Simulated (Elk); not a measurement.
# Ra (Im-3m) in Elk: reference runs, part 2 of 2

Elk 11.2.3 (patched build). Earlier steps stand in the parts before.

## (4) Single point, PBE

elk.in reads:

```
tasks
  0
  33
  43
  53

xctype
  20

rgkmax
  8.0

gmaxvr
  16.0

lmaxapw
  10

lmaxo
  8

nrmtscf
  1.5

nxlo
  2

lorbcnd
  .true.

nempty
  8

epspot
  1e-06

epsengy
  1e-05

maxscl
  120

stype
  3

swidth
  0.001837466

tforce
  .true.

plot3d
  0 0 0
  1 0 0
  0 1 0
  0 0 1
  23 23 23

tshift
  .false.

sppath
  './'

avec
  -4.86415504479 4.86415504479 4.86415504479
  4.86415504479 -4.86415504479 4.86415504479
  4.86415504479 4.86415504479 -4.86415504479

atoms
  1
  'Ra.in'
  1
  0.0000000000 0.0000000000 0.0000000000   0.000 0.000 0.000

ngridk
  7 7 7
```

Ra.in reads:

```
 'Ra'                                       : spsymb
 'radium'                                   : spname
  -88.0000                                  : spzn
   411972.7979                              : spmass
  0.213201E-06    3.0000    58.4671    800    : rminsp, rmt, rmaxsp, nrmt
  25                                        : nstsp
   1   0   1   2.00000  T                   : nsp, lsp, ksp, occsp, spcore
   2   0   1   2.00000  T
   2   1   1   2.00000  T
   2   1   2   4.00000  T
   3   0   1   2.00000  T
   3   1   1   2.00000  T
   3   1   2   4.00000  T
   3   2   2   4.00000  T
   3   2   3   6.00000  T
   4   0   1   2.00000  T
   4   1   1   2.00000  T
   4   1   2   4.00000  T
   4   2   2   4.00000  T
   4   2   3   6.00000  T
   4   3   3   6.00000  T
   4   3   4   8.00000  T
   5   0   1   2.00000  T
   5   1   1   2.00000  T
   5   1   2   4.00000  T
   5   2   2   4.00000  F
   5   2   3   6.00000  F
   6   0   1   2.00000  F
   6   1   1   2.00000  F
   6   1   2   4.00000  F
   7   0   1   2.00000  F
   1                                        : apword
    0.1500   0  F                           : apwe0, apwdm, apwve
   0                                        : nlx
   6                                        : nlorb
   0   2                                    : lorbl, lorbord
    0.1500   0  F                           : lorbe0, lorbdm, lorbve
    0.1500   1  F
   1   2                                    : lorbl, lorbord
    0.1500   0  F                           : lorbe0, lorbdm, lorbve
    0.1500   1  F
   2   2                                    : lorbl, lorbord
    0.1500   0  F                           : lorbe0, lorbdm, lorbve
    0.1500   1  F
   2   2                                    : lorbl, lorbord
    0.1500   0  F                           : lorbe0, lorbdm, lorbve
   -2.4469   0  T
   0   2                                    : lorbl, lorbord
    0.1500   0  F                           : lorbe0, lorbdm, lorbve
   -1.2846   0  T
   1   2                                    : lorbl, lorbord
    0.1500   0  F                           : lorbe0, lorbdm, lorbve
   -0.5588   0  T
```

Potentials or basis: APW+lo with extra local orbitals.

On the command line:

```console
$ OMP_NUM_THREADS=4 elk
```

INFO.OUT:

```text
┌─────────────────────────┐
│ Elk code version 11.2.3 │
└─────────────────────────┘

All units are atomic (Hartree, Bohr, etc.)

┌─────────────────────────────────────────────────┐
│ Ground-state run starting from atomic densities │
└─────────────────────────────────────────────────┘

Lattice vectors :
  -4.864155045       4.864155045       4.864155045
   4.864155045      -4.864155045       4.864155045
   4.864155045       4.864155045      -4.864155045

Reciprocal lattice vectors :
 -0.4329519022E-17  0.6458660599      0.6458660599
  0.6458660599     -0.4329519022E-17  0.6458660599
  0.6458660599      0.6458660599     -0.4329519022E-17

Unit cell volume      :    460.3437171
Brillouin zone volume :   0.5388369695

Muffin-tin inner radius fraction :   0.1000000000E-01

Nuclei treated as point charges

Species : 1 (Ra)
 parameters loaded from : Ra.in
 name : radium
 nuclear charge    :   -88.00000000
 electronic charge :    88.00000000
 atomic mass :    411972.7979
 muffin-tin radius :    3.000000000
 number of radial points in muffin-tin :   1197
 inner part over the whole radius :   0.9940755416E-02
 number on inner part of muffin-tin    :    870
 approximate nuclear radius :   0.1074619628E-03
 number of mesh points to nuclear radius :    471
 atomic positions (lattice), magnetic fields (Cartesian) :
  1 :   0.00000000  0.00000000  0.00000000    0.00000000  0.00000000  0.00000000

Total number of atoms per unit cell :    1
Total muffin-tin volume :    113.0973355
 ratio of muffin-tin to unit cell volume :   0.2456801979

Spin treatment :
 spin-unpolarised

Number of Bravais lattice symmetries :   48
Number of crystal symmetries         :   48
Crystal has inversion symmetry
Real symmetric eigensolver will be used

k-point grid :      7     7     7
[... 95 lines left out ...]
 error                       :   0.1200185743E-04

┌─────────────────┐
│ Loop number : 2 │
└─────────────────┘

Energies :
 Fermi                       :     0.84544277102799E-01
 sum of occupied eigenvalues :     -15714.294896437
 electron kinetic            :      30044.822641932
 core electron kinetic       :      29786.383006912
 Coulomb                     :     -54654.678880974
 Coulomb potential           :     -45179.602525028
 nuclear-nuclear             :     -1448.4645109730
 electron-nuclear            :     -61246.857004695
 Madelung                    :     -32064.877618459
 xc potential                :     -579.51501334100
 exchange                    :     -436.27975220115
 correlation                 :     -5.4341766287033
 electron entropic           :    -0.31786597546225E-03
 total energy                :     -25051.570485737
[... 9 lines left out ...]
Charges :
 core                        :    68.00000000
 valence                     :    20.00000000
 interstitial                :    2.411101715
 muffin-tins (core leakage)
  species : 1 (Ra)
   atom 1                    :    85.58889828     (  0.8004589276E-05)
 total in muffin-tins        :    85.58889828
 total calculated charge     :    87.99998799
 total charge                :    88.00000000
 error                       :   0.1200959466E-04

RMS change in Kohn-Sham potential (target) :   0.2199977000     (  0.1000000000E-05)
Absolute change in total energy (target)   :    1.157443894     (  0.1000000000E-04)

[... 13 loops left out; their totals and residuals stand in TOTENERGY.OUT and RMSDVS.OUT ...]

┌──────────────────┐
│ Loop number : 16 │
└──────────────────┘

Energies :
 Fermi                       :     0.17196741187633
 sum of occupied eigenvalues :     -15708.810355290
 electron kinetic            :      30046.814714079
 core electron kinetic       :      29786.858617366
 Coulomb                     :     -54655.208306870
 Coulomb potential           :     -45177.340830763
 nuclear-nuclear             :     -1448.4645109730
 electron-nuclear            :     -61250.009240521
 Madelung                    :     -32066.537891489
 xc potential                :     -578.28423860613
 exchange                    :     -436.33337874373
 correlation                 :     -5.4357650329660
 electron entropic           :    -0.35011942719687E-03
 total energy                :     -25050.163086687
[... 9 lines left out ...]
Charges :
 core                        :    68.00000000
 valence                     :    20.00000000
 interstitial                :    2.363294290
 muffin-tins (core leakage)
  species : 1 (Ra)
   atom 1                    :    85.63670571     (  0.7747535093E-05)
 total in muffin-tins        :    85.63670571
 total calculated charge     :    87.99998700
 total charge                :    88.00000000
 error                       :   0.1300389312E-04

RMS change in Kohn-Sham potential (target) :   0.9962055642E-08 (  0.1000000000E-05)
Absolute change in total energy (target)   :   0.3038083378E-05 (  0.1000000000E-04)

Convergence targets achieved

┌──────────────────┐
│ Loop number : 17 │
└──────────────────┘

Energies :
 Fermi                       :     0.17196740880265
 sum of occupied eigenvalues :     -15708.810355437
 electron kinetic            :      30046.814714005
 core electron kinetic       :      29786.858617235
 Coulomb                     :     -54655.208306882
 Coulomb potential           :     -45177.340830850
 nuclear-nuclear             :     -1448.4645109730
 electron-nuclear            :     -61250.009240455
 Madelung                    :     -32066.537891457
 xc potential                :     -578.28423859177
 exchange                    :     -436.33337874324
 correlation                 :     -5.4357650328824
 electron entropic           :    -0.35011943853250E-03
 total energy                :     -25050.163086772
[... 9 lines left out ...]
Charges :
 core                        :    68.00000000
 valence                     :    20.00000000
 interstitial                :    2.363294300
 muffin-tins (core leakage)
  species : 1 (Ra)
   atom 1                    :    85.63670570     (  0.7747534497E-05)
 total in muffin-tins        :    85.63670570
 total calculated charge     :    87.99998700
 total charge                :    88.00000000
 error                       :   0.1300389232E-04

┌──────────────────────────────┐
│ Self-consistent loop stopped │
└──────────────────────────────┘

Wrote STATE.OUT

Warning : forces can be off the total's slope at a low rgkmax or by a GGA

Forces :
 species :    1 (Ra)
  atom :    1
   Hellmann-Feynman          :     0.00000000    0.00000000    0.00000000
   IBS                       :    -0.00000000    0.00000000   -0.00000000
   total force               :     0.00000000    0.00000000    0.00000000
   total magnitude           :     0.00000000
```

stdout:

```text
┌─────────────────────────────────┐
│ Elk code version 11.2.3 started │
└─────────────────────────────────┘

Info(readinput): the functional depends on the density's gradient
 twice the muffin-tin radial points are taken where nrmtscf is not given

┌──────────────────┐
│ Current task : 0 │
└──────────────────┘

┌───────────────────┐
│ Current task : 33 │
└───────────────────┘

Info(rhoplot): 3D density plot written to RHO3D.OUT

┌───────────────────┐
│ Current task : 43 │
└───────────────────┘

Info(potplot):
 3D Coulomb potential plot written to VCL3D.OUT
 3D exchange-correlation potential plot written to VXC3D.OUT

┌───────────────────┐
│ Current task : 53 │
└───────────────────┘

Info(elfplot): 3D ELF plot written to ELF3D.OUT

┌──────────────────┐
│ Elk code stopped │
└──────────────────┘
```

EQATOMS.OUT:

```text
Species :    1 (Ra)
 atom    1 is equivalent to atom(s)
   1
```

Run time: 10 s. Hardware: 4 threads of Intel Xeon 6975P-C (Granite Rapids), shared host; peak memory 0.16 GiB.

What came out:

```
Free energy : -681649.6633 eV
```

Caveat: spin-orbit coupling is left out, which moves the levels of the heavy elements.

## (5) Single point, PBE (cell strained at random at fixed volume)

elk.in reads:

```
tasks
  0

xctype
  20

rgkmax
  8.0

gmaxvr
  16.0

lmaxapw
  10

lmaxo
  8

nrmtscf
  1.5

nxlo
  2

lorbcnd
  .true.

nempty
  8

epspot
  1e-06

epsengy
  1e-05

maxscl
  120

stype
  3

swidth
  0.001837466

tforce
  .true.

sppath
  './'

avec
  -4.76969330500 4.66996867795 4.92072966551
  4.86106345285 -4.64105208879 4.98318322420
  4.94383345711 4.81519413062 -4.89181307635

atoms
  1
  'Ra.in'
  1
  0.0063970000 0.0104060000 0.0203470000   0.000 0.000 0.000

ngridk
  7 7 7
```

Ra.in is that of step 4.

On the command line:

```console
$ OMP_NUM_THREADS=4 elk
```

Wall time 17 s (4 threads of Intel Xeon 6975P-C (Granite Rapids), shared host); peak memory 0.16 GiB.

Results (log left out):

```
Free energy : -681649.6594 eV
```

Caveat: spin-orbit coupling is left out, which moves the levels of the heavy elements.
